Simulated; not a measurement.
Crystal: EuGe3Pt.

```
Pt Eu Ge
1.0
    -2.23165    2.23165    5.03125
     2.23165   -2.23165    5.03125
     2.23165    2.23165   -5.03125
Pt Eu Ge
1 1 3
Direct
  0.64751 0.64751 0.00000
  0.00000 0.00000 0.00000
  0.25688 0.75688 0.50000
  0.75688 0.25688 0.50000
  0.40450 0.40450 0.00000
```

Base run:

| Property | Result |
| --- | --- |
| Program | unnamed code |
| Functional | PBEsol |
| Potentials or basis | built-in PAW |
| Cutoff | 420 eV |
| Density cutoff | 1680 eV |
| k mesh | 8 × 8 × 8 |
| Occupations | fermi-dirac, width 0.05 eV |
| Spin | collinear spin, ferromagnetic start |
| Starting moments | [0.0, 7.0, 0.0, 0.0, 0.0] μB |

Its results: band gap on the k mesh none (metal or under the smearing width); pressure -1.9 GPa; net moment 6.77 μB per cell; site moments Pt -0.02; Eu +6.73; Ge -0.01 μB; largest force 0.154 eV/Å.

Question: The run is repeated on the same cell with these changes: functional from PBEsol to LDA. What comes out?

Answer: Band gap on the k mesh none (metal or under the smearing width); pressure -4.6 GPa; net moment 6.77 μB per cell; site moments Pt -0.02; Eu +6.73; Ge -0.01 μB; largest force 0.172 eV/Å.

LDA binds more tightly than PBEsol, so the same cell stands under less pressure.

Caveats: without U or exact exchange the f levels are misplaced, which can close gaps and shift moments and volumes; the PAW data sets come from PBE, with cores solved anew for the run's functional, which leaves a small shift of forces and pressure.

Not every run made on this cell is shown here.

Wall-clock times with 5 atoms in the input: LDA band structure, 98 s on 2 threads of Intel Xeon Platinum 8175M (Skylake/Cascade Lake); PBEsol band structure, 1.7 min on 2 threads of Intel Xeon Platinum 8259CL (Skylake/Cascade Lake). Launch command: `dft run input.yaml --threads 2 --pin off --max-ram 5632MiB --backend cpu --events-out ev --progress --plain --runs-dir out`. This isn't a like-for-like benchmark. The hosts were shared with other jobs. The program was a development build.
